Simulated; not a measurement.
## HfCo under compression and expansion

```yaml
crystal:
  lattice:
    - [3.16400, 0.00000, 0.00000]
    - [0.00000, 3.16400, 0.00000]
    - [0.00000, 0.00000, 3.16400]
  atoms:
    - { symbol: Hf, position: [0.50000, 0.50000, 0.50000] }
    - { symbol: Co, position: [0.00000, 0.00000, 0.00000] }
```

The cell is COD entry 1525530, as deposited and not checked against the literature; nothing was relaxed.

Other magnetic orders may lie lower; this is the state that the run reached.

No spin–orbit coupling, which matters for the heavy atoms here.

Methods: DFT, PBE, all-electron LAPW, scalar-relativistic; DFT, PBE, PAW with the program's default frozen-core files, scalar-relativistic.

For LAPW: a Γ-centred 13×13×13 k mesh, Fermi–Dirac smearing of 0.08 eV, basis error target 0.5 meV/atom, spin-polarised from start moments Co2 2 μB. PAW takes a cutoff of 420 eV at this cell. The runs share mesh, smearing and spin set-up. Plane-wave (PAW) pressures include the program's estimate of the Pulay term.

The cell above is scaled evenly, with fractional coordinates and shape held.

| V/V(cell) | V (Å³/atom) | P, LAPW (GPa) | P, PAW (GPa) | moment, LAPW (μB) |
| --- | --- | --- | --- | --- |
| 0.9405 | 14.895 | 10.97 | 10.86 | 0.74 |
| 0.9700 | 15.362 | 5.33 | 5.21 | 0.79 |
| 1.0000 | 15.837 | 0.42 | 0.29 | 0.85 |
| 1.0300 | 16.312 | -3.78 | -3.90 | 0.89 |
| 1.0600 | 16.787 | ? | ? | ? |

**Question.** Fill in the row V/V(cell) = 1.0600.

**Answer.** P, LAPW (GPa) = -7.41, P, PAW (GPa) = -7.52, moment, LAPW (μB) = 0.92.

**Question.** What do Birch–Murnaghan fits to the pressures give?

**Answer.** LAPW: V0 = 15.88 Å³/atom, B0 = 150 GPa, B0′ = 4.1; PAW: V0 = 15.87 Å³/atom, B0 = 150 GPa, B0′ = 4.2.

PAW's V0 lies -0.08 % from the all-electron value and its B0 0.3 %. Symmetry fixes shape and coordinates here, so this is the relaxed modulus.

Run times: 10 timed runs behind this (inputs of 2 atoms) took 14 s to 1.7 min of wall time each (median 51 s), on one thread (processor not recorded). The program was a development build.
